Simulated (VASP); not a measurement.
# Sr3AsN (Pm-3m) in VASP: notebook, part 2 of 2

VASP 6.6.1. Earlier steps stand in the parts before.

## Step 3: Single point, PBEsol

Input file INCAR:

```
ALGO = Fast
EDIFF = 1E-7
ENCUT = 520
GGA = PS
ISIF = 2
ISMEAR = 0
LASPH = T
LCHARG = F
LREAL = F
LWAVE = F
NBANDS = 28
NELM = 60
PREC = Accurate
SIGMA = 0.05
```

Input file KPOINTS:

```
k-points
0
Gamma
  8 8 8
```

Input file POSCAR:

```
Sr3AsN
1.0
    5.0956693900      0.0000000000      0.0000000000
    0.0000000000      5.0956693900      0.0000000000
    0.0000000000      0.0000000000      5.0956693900
Sr As N
3 1 1
Direct
    0.0000000000      0.5000000000      0.5000000000
    0.5000000000      0.0000000000      0.5000000000
    0.5000000000      0.5000000000      0.0000000000
    0.0000000000      0.0000000000      0.0000000000
    0.5000000000      0.5000000000      0.5000000000
```

Potentials or basis: VASP PAW PBE potentials, release 64 (Sr_sv, As, N).

Command:

```bash
cat potpaw_PBE.64/Sr_sv/POTCAR potpaw_PBE.64/As/POTCAR potpaw_PBE.64/N/POTCAR > POTCAR
mpirun -np 1 vasp_std > vasp.out
```

OUTCAR:

```text
EDIFF = 1E-7
   ENCUT = 520
   GGA = PS
   ISIF = 2
   ISMEAR = 0
   LASPH = T
   LREAL = F
   NELM = 60
   PREC = Accurate

 ion  position               nearest neighbor table
   1  0.000  0.500  0.500-   5 2.55   5 2.55   4 3.60   2 3.60   3 3.60   4 3.60   2 3.60   4 3.60
                             4 3.60   2 3.60   3 3.60   3 3.60   3 3.60   2 3.60
   2  0.500  0.000  0.500-   5 2.55   5 2.55   4 3.60   1 3.60   3 3.60   4 3.60   1 3.60   3 3.60
                             3 3.60   3 3.60   1 3.60   4 3.60   4 3.60   1 3.60
   3  0.500  0.500  0.000-   5 2.55   5 2.55   4 3.60   1 3.60   1 3.60   2 3.60   2 3.60   2 3.60
                             4 3.60   2 3.60   1 3.60   4 3.60   1 3.60   4 3.60
   4  0.000  0.000  0.000-   1 3.60   2 3.60   3 3.60   1 3.60   2 3.60   1 3.60   3 3.60   1 3.60
                             2 3.60   3 3.60   2 3.60   3 3.60
   5  0.500  0.500  0.500-   1 2.55   2 2.55   3 2.55   3 2.55   2 2.55   1 2.55

  LATTYP: Found a simple cubic cell.
 ALAT       =     5.0956693900

  Lattice vectors:

 A1 = (   5.0956693900,   0.0000000000,   0.0000000000)
 A2 = (   0.0000000000,   5.0956693900,   0.0000000000)
 A3 = (   0.0000000000,   0.0000000000,   5.0956693900)

Analysis of symmetry for initial positions (statically):
=====================================================================
 Subroutine PRICEL returns:
 Original cell was already a primitive cell.

 Routine SETGRP: Setting up the symmetry group for a
 simple cubic supercell.

 Subroutine GETGRP returns: Found 48 space group operations
 (whereof 48 operations were pure point group operations)
 out of a pool of 48 trial point group operations.

The static configuration has the point symmetry O_h .

Analysis of symmetry for dynamics (positions and initial velocities):
=====================================================================
 Subroutine PRICEL returns:
 Original cell was already a primitive cell.

 Routine SETGRP: Setting up the symmetry group for a
 simple cubic supercell.

 Subroutine GETGRP returns: Found 48 space group operations
 (whereof 48 operations were pure point group operations)
 out of a pool of 48 trial point group operations.

The dynamic configuration has the point symmetry O_h .

 Subroutine INISYM returns: Found 48 space group operations
 (whereof 48 operations are pure point group operations),
 and found     1 'primitive' translations

----------------------------------------------------------------------------------------

                                     Primitive cell

  volume of cell :     132.3134

  direct lattice vectors                    reciprocal lattice vectors
     5.095669390  0.000000000  0.000000000     0.196245071  0.000000000  0.000000000
     0.000000000  5.095669390  0.000000000     0.000000000  0.196245071  0.000000000
     0.000000000  0.000000000  5.095669390     0.000000000  0.000000000  0.196245071

  length of vectors
     5.095669390  5.095669390  5.095669390     0.196245071  0.196245071  0.196245071

  position of ions in fractional coordinates (direct lattice)
     0.000000000  0.500000000  0.500000000
     0.500000000  0.000000000  0.500000000
     0.500000000  0.500000000  0.000000000
     0.000000000  0.000000000  0.000000000
     0.500000000  0.500000000  0.500000000

  ion indices of the primitive-cell ions
[... 38 lines left out ...]
  0.375000  0.000000  0.000000      6.000000
  0.500000  0.000000  0.000000      3.000000
  0.125000  0.125000  0.000000     12.000000
[... 16 lines left out ...]
  0.375000  0.375000  0.125000     24.000000
  0.500000  0.375000  0.125000     24.000000
 [... further k-points ...]
   k-points           NKPTS =     35   k-points in BZ     NKDIM =     35   number of bands    NBANDS=     28
   number of dos      NEDOS =    301   number of ions     NIONS =      5
   total plane-waves  NPLWV =  64000
   dimension x,y,z NGX =    40 NGY =   40 NGZ =   40
   dimension x,y,z NGXF=    80 NGYF=   80 NGZF=   80
   ions per type =               3   1   1
   NGX,Y,Z   is equivalent  to a cutoff of  13.05, 13.05, 13.05 a.u.
   NGXF,Y,Z  is equivalent  to a cutoff of  26.10, 26.10, 26.10 a.u.
 SYSTEM =  unknown system
   PREC   = accura    normal or accurate (medium, high low for compatibility)
   ISTART =      0    job   : 0-new  1-cont  2-samecut
   ICHARG =      2    charge: 1-file 2-atom 10-const
   ISPIN  =      1    spin polarized calculation?
   LNONCOLLINEAR =      F non collinear calculations
   LSORBIT =      F    spin-orbit coupling
   LASPH  =      T    aspherical Exc in radial PAW
   ENCUT  =  520.0 eV  38.22 Ry    6.18 a.u.   9.47  9.47  9.47*2*pi/ulx,y,z
   NELM   =     60;   NELMIN=  2; NELMDL= -5     # of ELM steps
   EDIFF  = 0.1E-06   stopping-criterion for ELM
   LREAL  =      F    real-space projection
   EDIFFG = 0.1E-05   stopping-criterion for IOM
   NSW    =      0    number of steps for IOM
   IBRION =     -1    ionic relax: 0-MD 1-quasi-New 2-CG
   NFREE  =      0    steps in history (QN), initial steepest desc. (CG)
   ISIF   =      2    stress and relaxation
   ISYM   =      2    0-nonsym 1-usesym 2-fastsym
   POTIM  = 0.5000    time-step for ionic-motion
   TEBEG  =    0.0;   TEEND  =   0.0 temperature during run
   PSTRESS=    0.0 pullay stress
   NELECT =      40.0000    total number of electrons
   NUPDOWN=      -1.0000    fix difference up-down
   EMIN   =  10.00;   EMAX   =-10.00  energy-range for DOS
   EFERMI =   0.00;   METHOD = LEGACY
   ISMEAR =     0;   SIGMA  =   0.05  broadening in eV -4-tet -1-fermi 0-gaus
   EFERMI_NEDOS =   21; number of points for ismear=-14 and -15
   IALGO  =     68    algorithm
   IMIX   =      4    mixing-type and parameters
     AMIX     =   0.40;   BMIX     =  1.00
     AMIX_MAG =   1.60;   BMIX_MAG =  1.00
  volume/ion in A,a.u.               =      26.46       178.58
  Fermi-wavevector in a.u.,A,eV,Ry     =   1.098737  2.076311 16.425254  1.207222
  Thomas-Fermi vector in A             =   2.235119
   LORBIT       =      0    0 simple, 1 ext, 2 COOP (PROOUT), +10 PAW based schemes
   GGA     = PS    functional components
   LHFCALC =     F    Hartree Fock is set to
   AEXX    =    0.0000 exact exchange contribution
   IVDW    =     0    specifies the selected vdW correction
   LEPSILON=     F    determine dielectric tensor
   LRPA    =     F    only Hartree local field effects (RPA)
 non-spin polarized calculation
 RMM-DIIS sequential band-by-band and
 Gauss-broadening in eV      SIGMA  =   0.05
  energy-cutoff  :      520.00
  volume of cell :      132.31
 maximum number of plane-waves:      3595
 NGX is ok and might be reduce to    40
   NGX = 19   NGY = 19   NGZ = 19

 number of electron      40.0000001 magnetization

 Free energy of the ion-electron system (eV)
  ---------------------------------------------------
  ext. energy  EPLUGINS =         0.00000000
  ---------------------------------------------------
  free energy    TOTEN  =       -23.82116181 eV

  energy without entropy =      -23.82116181  energy(sigma->0) =      -23.82116181

 E-fermi :   3.0696     XC(G=0):  -9.2643

 val. band max:        2.8782829796   @ k =   0.0000   0.0000   0.0000
 cond. band min:       3.2544801671   @ k =   0.0000   0.0000   0.0000
 fundamental gap:      0.3761971875
 Fermi energy:         3.0696113782

 k-point     1 :       0.0000    0.0000    0.0000
  band No.  band energies     occupation
      1     -32.0455      2.00000
      2     -31.9113      2.00000
      3     -31.9113      2.00000
      4     -14.4515      2.00000
      5     -14.4515      2.00000
      6     -14.4515      2.00000
[... 733 lines left out ...]
     27       7.3216      0.00000
     28       7.5698      0.00000

 [... further k-points ...]

------------------------ aborting loop because EDIFF is reached ----------------------------------------

  FORCE on cell =-STRESS in cart. coord.  units (eV):
  Direction    XX          YY          ZZ          XY          YZ          ZX
  --------------------------------------------------------------------------------------
  -------------------------------------------------------------------------------------
  Total       -1.0371769     -1.0371769     -1.0371769      0.0000000     -0.0000000      0.0000000
  in kB      -12.5591343    -12.5591343    -12.5591343      0.0000000     -0.0000000      0.0000000
  external PRESSURE =     -12.5591343 kB  Pullay stress =       0.0000000 kB

 VOLUME and BASIS-vectors are now :
 -----------------------------------------------------------------------------
  energy-cutoff  :      520.00
  volume of cell :      132.31
      direct lattice vectors                 reciprocal lattice vectors
     5.095669390  0.000000000  0.000000000     0.196245071  0.000000000  0.000000000
     0.000000000  5.095669390  0.000000000     0.000000000  0.196245071  0.000000000
     0.000000000  0.000000000  5.095669390     0.000000000  0.000000000  0.196245071

 POSITION                                       TOTAL-FORCE (eV/Angst)
 -----------------------------------------------------------------------------------
      0.00000      2.54783      2.54783         0.000000      0.000000      0.000000
      2.54783      0.00000      2.54783         0.000000      0.000000      0.000000
      2.54783      2.54783      0.00000         0.000000      0.000000      0.000000
      0.00000      0.00000      0.00000         0.000000      0.000000      0.000000
      2.54783      2.54783      2.54783         0.000000      0.000000      0.000000
 -----------------------------------------------------------------------------------
    total drift:                                0.000000     -0.000000     -0.000000

  FREE ENERGIE OF THE ION-ELECTRON SYSTEM (eV)
  ---------------------------------------------------
  free  energy   TOTEN  =       -23.8211618114 eV

  energy  without entropy=      -23.8211618112  energy(sigma->0) =      -23.82116181
```

OSZICAR:

```text
N       E                     dE             d eps       ncg     rms          rms(c)
DAV:   1     0.236321837992E+03    0.23632E+03   -0.19499E+04  1960   0.129E+03
DAV:   2    -0.912563734568E+01   -0.24545E+03   -0.23959E+03  2456   0.289E+02
DAV:   3    -0.282924962709E+02   -0.19167E+02   -0.19053E+02  2776   0.673E+01
[... 16 lines left out ...]
RMM:  20    -0.238211607111E+02   -0.10232E-05   -0.10466E-05  2795   0.710E-03    0.780E-03
RMM:  21    -0.238211613317E+02   -0.62056E-06   -0.47741E-06  2612   0.488E-03    0.529E-03
RMM:  22    -0.238211615950E+02   -0.26327E-06   -0.18845E-06  2463   0.378E-03    0.421E-03
RMM:  23    -0.238211617662E+02   -0.17126E-06   -0.11818E-06  2028   0.256E-03    0.410E-03
RMM:  24    -0.238211618114E+02   -0.45131E-07   -0.29115E-07  1647   0.186E-03
   1 F= -.23821162E+02 E0= -.23821162E+02  d E =-.137345E-09
```

It took 8.5 min on 1 thread of Intel Xeon Platinum 8259CL at 2.50GHz (Skylake/Cascade Lake), shared host; peak memory 0.31 GiB.

Results:

| Property | Result |
| --- | --- |
| Free energy | -23.8212 eV |
| Pressure | -1.3 GPa |
| Band gap on the k mesh | 0.38 eV, direct |

Levels at points of the mesh, in eV from the valence-band top:
```
           k point  band 18  band 19  band 20  band 21  band 22  band 23
(0.00, 0.00, 0.00)     0.00     0.00     0.00     0.38     0.40     0.40
(0.50, 0.00, 0.00)    -1.27    -0.55    -0.55     1.70     1.75     1.96
(0.50, 0.50, 0.00)    -1.55    -1.52    -0.86     2.47     3.07     3.07
(0.50, 0.50, 0.50)    -1.46    -1.46    -1.46     2.08     2.08     2.08
```

Caveat: the PAW data sets were made with another functional, which shifts forces and pressure a little.
